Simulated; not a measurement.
Input of a run:

input.yaml

```yaml
crystal:
  lattice:
    - [2.8214747274, 0.0, 0.0]
    - [-1.4107373637, 2.44346879, 0.0]
    - [0.0, 0.0, 4.527088]
  atoms:
    - { symbol: Pt, position: [0.3333333333, 0.6666666667, 0.5] }
    - { symbol: Mo, position: [0.6666666667, 0.3333333333, 0.0] }
hamiltonian:
  xc: pbe
  pseudopotentials: { kind: paw }
kpoints:
  mp_grid: { grid: [11, 11, 6] }
scf:
  occupations: { method: gaussian, width: 0.024 }
output:
  forces: true
  stress: true
  eigenvalues: true
```

Potentials or basis: built-in PAW.

Launch:

```sh
$ dft run input.yaml --threads 2 --pin off --max-ram 5632MiB --backend cpu --events-out ev --progress --plain --runs-dir out
```

(1) What does it give for the pressure?

(2) Estimate the band gap on the k mesh.

## Answers

(1) -1.9 GPa.

(2) none (metal or under the smearing width).

The PBE single point behind this (2 atoms in its input) took 3 s of wall time on 2 threads of Intel Xeon at 2.5 GHz (Skylake/Cascade Lake), with a peak memory of 0.36 GiB. The host was shared, so the time is rough. The program was a development build.
